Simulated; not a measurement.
# Li3Sb under changes of volume

One of the cells (17.522 Å³/atom); the others are scaled copies at fixed shape and fractional positions:

```
Sb Li
1.0
     0.00000    3.27246    3.27246
     3.27246    0.00000    3.27246
     3.27246    3.27246    0.00000
Sb Li
1 3
Direct
  0.00000 0.00000 0.00000
  0.25000 0.25000 0.25000
  0.75000 0.75000 0.75000
  0.50000 0.50000 0.50000
```

The cell comes from a database or a generator and needn't be the stable form of this composition.

```yaml
Program: an electronic-structure code
Functional: LDA
Potentials_or_basis: built-in PAW
Cutoff: "420 eV (not typed: the program's choice for these potentials)"
k_mesh: 7 × 7 × 7
Occupations: fermi-dirac, width 0.05 eV
Spin: no spin polarisation
```

```csv
volume (Å³/atom),energy over the lowest point (meV/atom),pressure (GPa),gap on the mesh (eV)
16.471,0.00,-0.5,0.86
16.822,?,?,?
17.172,5.31,-1.9,0.84
17.522,10.02,-2.4,0.83
17.873,15.93,-3.0,0.82
18.223,22.91,-3.4,0.81
18.574,30.85,-3.8,0.80
```

What does the run at 16.822 Å³/atom give?

Energy over the lowest point 1.92 meV/atom; pressure -1.2 GPa; gap on the mesh 0.85 eV.

Worked out: A Birch-Murnaghan fit of order 3 (a polynomial in V^(-2/3)) to the other rows has its minimum at 16.24 Å³/atom, just outside them, with B0 = V·E''(V) = 37 GPa and B' = 4.0. It gives 1.92 meV/atom at 16.822 Å³/atom, against the run's 1.92, and -dE/dV = -1.2 GPa, against -1.2. A straight line through the other rows of the gap, of slope -0.499 eV per unit of ln V, gives 0.85 eV, against the run's 0.85.

Energies are extrapolated to zero smearing.

Caveats: odd divisions of the mesh miss points on the zone boundary, where band edges often lie, so the gap on the mesh can be too wide; spin-orbit coupling is left out, which moves the levels of the heavy elements; the PAW data sets come from PBE, with cores solved anew for the run's functional, which leaves a small shift of forces and pressure.

A mesh can miss the band edges.

Run times: 7 timed runs behind this (LDA single point; inputs of 4 atoms) needed 1.5 to 2.1 s of wall time each (median 1.6 s), on 2 threads of Arm Neoverse N1. Launch command: `dft run input.yaml --threads 2 --pin off --max-ram 5632MiB --backend cpu --events-out ev --progress --plain --runs-dir out`. The hosts were shared with other jobs. The program was a development build.
